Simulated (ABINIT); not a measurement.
The system is CsI.

```
Cs I
1.0
     4.56670    0.00000    0.00000
     0.00000    4.56670    0.00000
     0.00000    0.00000    4.56670
Cs I
1 1
Direct
  0.00000 0.00000 0.00000
  0.50000 0.50000 0.50000
```

Base run:

```yaml
Program: ABINIT 10.8.3 (patched build)
Functional: PBE
Potentials_or_basis: JTH PAW PBE v2.0
Cutoff: 544 eV
k_mesh: 6 × 6 × 6
Occupations: fermi-dirac, width 0.05 eV
Spin: no spin polarisation
```

Its results: band gap on the k mesh 3.88 eV, indirect (least direct gap 3.96 eV).

**Question.** The run is repeated on the same cell with these changes: functional from PBE to PBE-EpsX; potentials or basis from JTH PAW PBE v2.0 to SPMS NC PBE v1.0; cutoff from 544 eV to 381 eV. What comes out?

**Answer.** Band gap on the k mesh 5.86 eV, indirect (least direct gap 5.96 eV).

Caveats: spin-orbit coupling is left out, which moves the levels of the heavy elements; exact exchange is summed on a coarse mesh, which widens gaps by tenths of an eV (some runs).

Wall time of the runs with 2 atoms in the input: PBE band structure, 30 s on one thread of Arm Neoverse V2; PBE-EpsX single point, 6.1 min on 4 MPI ranks of Arm Neoverse V1. Each time covers all that its run computed. The hosts were shared with other jobs.
